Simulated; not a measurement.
**AgPt under pressure**

Method: DFT PBE, scalar-relativistic, plane waves, PAW. Settings: 420 eV cutoff, 18×18×18 k-mesh, Gaussian smearing of 0.10 eV, no spin polarisation.

Starting point, cell and atoms relaxed:

```
CELL_PARAMETERS angstrom
1.40718 0.81243 4.78836
-1.40718 0.81243 4.78836
0.00000 -1.62487 4.78836
ATOMIC_POSITIONS crystal
Ag 0.00000 0.00000 0.00000
Pt 0.50000 0.50000 0.50000
```

Cell and atoms are relaxed at each pressure within the symmetry of the start, at zero temperature, so transitions that lower the symmetry aren't seen. The k-mesh given is that at zero pressure and may differ at others.

Spin–orbit coupling is left out, which can shift energies with elements as heavy as these.

**Question.** Give the structure at 20 GPa.

**Answer.**
```
CELL_PARAMETERS angstrom
1.36818 0.78992 4.60913
-1.36818 0.78992 4.60913
0.00000 -1.57984 4.60913
ATOMIC_POSITIONS crystal
Ag 0.00000 0.00000 0.00000
Pt 0.50000 0.50000 0.50000
```
The structure is trigonal, space group R-3m (No. 166). The conventional cell has a = 2.736 Å, b = 2.736 Å, c = 13.827 Å, α = 90.00°, β = 90.00°, γ = 120.00°. Ag (site symmetry -3m) is surrounded by 6 Ag at 2.74 Å and 6 Pt at 2.79 Å. Around Pt (site symmetry -3m) lie 6 Pt at 2.74 Å and 6 Ag at 2.79 Å.

Cost: 7 of the runs behind this (inputs of 2 atoms) took 79 s to 1.9 min of wall time each (median 98 s), on one thread of Intel Xeon Platinum 8259CL (Skylake/Cascade Lake), where recorded. Of these: PBE cell relaxation, 95 s. Some hosts were shared, and the program was a development build.
